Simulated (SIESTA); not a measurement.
TeO2 under changes of volume

One of the cells (14.618 Å³/atom); the others are scaled copies at fixed shape and fractional positions:

```xyz
12
Lattice="4.7960 0.0000 0.0000 0.0000 4.7960 0.0000 0.0000 0.0000 7.6260" Properties=species:S:1:pos:R:3 pbc="T T T"
Te    2.4939    2.3021    5.7195
Te    4.7001    4.7001    3.8130
Te    2.3021    2.4939    1.9065
Te    0.0959    0.0959    0.0000
O     1.2853    0.6810    6.2381
O     1.7170    3.6833    0.5186
O     3.5107    4.1150    2.4251
O     3.0790    1.1127    4.3316
O     3.6833    1.7170    7.1074
O     4.1150    3.5107    5.2009
O     1.1127    3.0790    3.2944
O     0.6810    1.2853    1.3879
```

```yaml
Program: SIESTA 5.4.2
Functional: LDA
Potentials_or_basis: PseudoDojo 0.4 standard (LDA files)
Basis: DZP (energy shift 0.003 Ry; two zetas on semicore shells)
Grid_cutoff: 800 Ry
Energy_shift: 0.003 Ry
k_mesh: 4 × 4 × 3
Occupations: fermi-dirac, width 0.05 eV
Spin: no spin polarisation
```

| volume (Å³/atom) | energy over the lowest point (meV/atom) | pressure (GPa) | gap on the mesh (eV) | largest force (eV/Å) |
| --- | --- | --- | --- | --- |
| 13.740 | 55.43 | 15.1 | 2.86 | 2.592 |
| 14.033 | 31.63 | 11.0 | 2.77 | 2.023 |
| 14.325 | 14.93 | 7.4 | 2.68 | 1.492 |
| 14.618 | ? | ? | ? | ? |
| 14.910 | 0.00 | 1.1 | 2.51 | 1.094 |
| 15.202 | 0.55 | -1.6 | 2.43 | 1.017 |
| 15.495 | 5.72 | -4.0 | 2.34 | 0.960 |

**Question.** What does the run at 14.618 Å³/atom give?

**Answer.** Energy over the lowest point 4.60 meV/atom; pressure 4.0 GPa; gap on the mesh 2.60 eV; largest force 1.194 eV/Å.

Worked out: A Birch-Murnaghan fit of order 3 (a polynomial in V^(-2/3)) to the other rows has its minimum at 15.02 Å³/atom with B0 = V·E''(V) = 139 GPa and B' = 4.4 at fixed shape and positions, which overstates the stiffness. It gives 4.60 meV/atom at 14.618 Å³/atom, against the run's 4.60, and -dE/dV = 4.0 GPa, against 4.0. A straight line through the other rows of the gap, of slope -4.3 eV per unit of ln V, gives 2.59 eV, against the run's 2.60.

Energies are extrapolated to zero smearing.

Caveats: spin-orbit coupling is left out, which moves the levels of the heavy elements; an odd mesh through Γ misses points on the zone boundary, where band edges often lie; the basis of atomic orbitals isn't converged, which shifts pressures, moduli and gaps; forces of over 1 eV/Å show positions far from the minimum, so gaps and moduli don't describe the material at rest (some runs).

Timing: 7 timed runs behind this (LDA single point; inputs of 12 atoms) took 1.8 to 2.3 min of wall time each (median 2.2 min), on one thread of Arm Neoverse V1. Launch command of the longest: `siesta < TeO2.fdf > TeO2.out 2>&1`. The hosts were shared with other jobs.
